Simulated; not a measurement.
# Convergence test, Ti$_{2}$AlN

The calculation used an electronic-structure code, DFT PBE, scalar-relativistic, plane waves, PAW.

```
Ti Al N
1.0
     2.98003    0.00000    0.00000
    -1.49002    2.58078    0.00000
     0.00000    0.00000   13.62440
Ti Al N
4 2 2
Direct
  0.33333 0.66667 0.08584
  0.66667 0.33333 0.58584
  0.66667 0.33333 0.91416
  0.33333 0.66667 0.41416
  0.33333 0.66667 0.75000
  0.66667 0.33333 0.25000
  0.00000 0.00000 0.00000
  0.00000 0.00000 0.50000
```

The plane-wave cutoff is 420 eV. The occupation rule is Gaussian smearing, 0.1 eV and the spin treatment is unpolarised.

The atoms are held and the k-point mesh is swept. Energies are extrapolated to zero smearing and count from the reference run, 24×24×4. The cell isn't necessarily relaxed at this level. The meshes are Γ-centred. Pressure is positive in compression.

Times are rough; the reference took 57 s on 2 threads of Intel(R) Xeon(R) Processor @ 2.50GHz (Skylake/Cascade Lake), with other jobs on the host, peak memory 0.79 GiB.

(1) Tried: 1×1×1, 3×3×1, 6×6×1, 6×6×2, 12×12×2, 12×12×4, 18×18×4, 24×24×4. From which k-point mesh on does the energy per atom stay within 100, 10 and 1 meV of the reference?

Results:

(1) 1×1×1 for 100 meV, 6×6×1 for 10 meV, 12×12×2 for 1 meV. The reference itself isn't shown to be converged. At 6×6×1, where the energy is within 10 meV, force components still miss by up to 0.086 eV/Å, where the largest force is 0.111 eV/Å.

| mesh | ΔE (meV/atom) | P (GPa) | largest change of a force component (eV/Å) | irreducible points | wall time (s) |
| --- | --- | --- | --- | --- | --- |
| 1×1×1 | 14.9 | 12.24 | 6.675 | 1 | 2 |
| 3×3×1 | -42.3 | 0.68 | 0.467 | 3 | 2.3 |
| 6×6×1 | 0.39 | 1.52 | 0.086 | 7 | 3 |
| 6×6×2 | 3.55 | 1.53 | 0.158 | 14 | 4.7 |
| 12×12×2 | -0.66 | 1.40 | 0.019 | 38 | 10 |
| 12×12×4 | -0.43 | 1.42 | 0.021 | 57 | 17 |
| 18×18×4 | -0.01 | 1.42 | 0.000 | 111 | 29 |
| 24×24×4 | 0.00 | 1.42 | 0.000 | 183 | 57 |